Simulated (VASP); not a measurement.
Here is a VASP 6.6.1 calculation.

File INCAR:

```
SYSTEM = NbH2
PREC     = Accurate       ! precision mode
ENCUT    = 900            ! plane-wave cutoff, eV
EDIFF    = 1E-8           ! SCF threshold, eV
ISMEAR   = 1              ! smearing method
SIGMA    = 0.1            ! smearing width, eV
LREAL    = .FALSE.        ! projectors in reciprocal space
LASPH    = .TRUE.         ! aspherical terms in the spheres
NELM     = 100            ! most SCF steps
ALGO     = Normal         ! electronic algorithm
ISIF     = 2              ! what is computed and relaxed
LWAVE    = .FALSE.        ! write WAVECAR
LCHARG   = .FALSE.        ! write CHGCAR
GGA      = PE             ! functional
ADDGRID  = .FALSE.
```

KPOINTS

```
Automatic mesh
0
G
  15 15 15
  0 0 0
```

The input POSCAR:

```
NbH2
1.0
    0.0000000000      2.2815000000      2.2815000000
    2.2815000000      0.0000000000      2.2815000000
    2.2815000000      2.2815000000      0.0000000000
Nb H
1 2
Direct
    0.0024570000     -0.0038000000      0.0209360000
    0.7672060000      0.7617910000      0.7088750000
    0.2412590000      0.2701910000      0.2390720000
```

Potentials or basis: VASP PAW PBE potentials, release 64 (Nb_sv, H).

The run is started by

```console
$ cat potpaw_PBE.64/Nb_sv/POTCAR potpaw_PBE.64/H/POTCAR > POTCAR
$ mpirun -np 1 vasp_std > vasp.out
```

Question: Estimate the band gap on the k mesh.

Answer: None (metal or under the smearing width).

Question: What does it give for the pressure?

Answer: 0.9 GPa.

Forces on the atoms (eV/Å):
```
Nb  -0.640 -1.017  0.623
H    0.676  0.629 -0.556
H   -0.036  0.388 -0.066
```

Run time: the PBE single point behind this (3 atoms in its input) took 13 min on one MPI rank of Intel Xeon Platinum 8259CL (Skylake/Cascade Lake). The host was shared, so the time is rough.
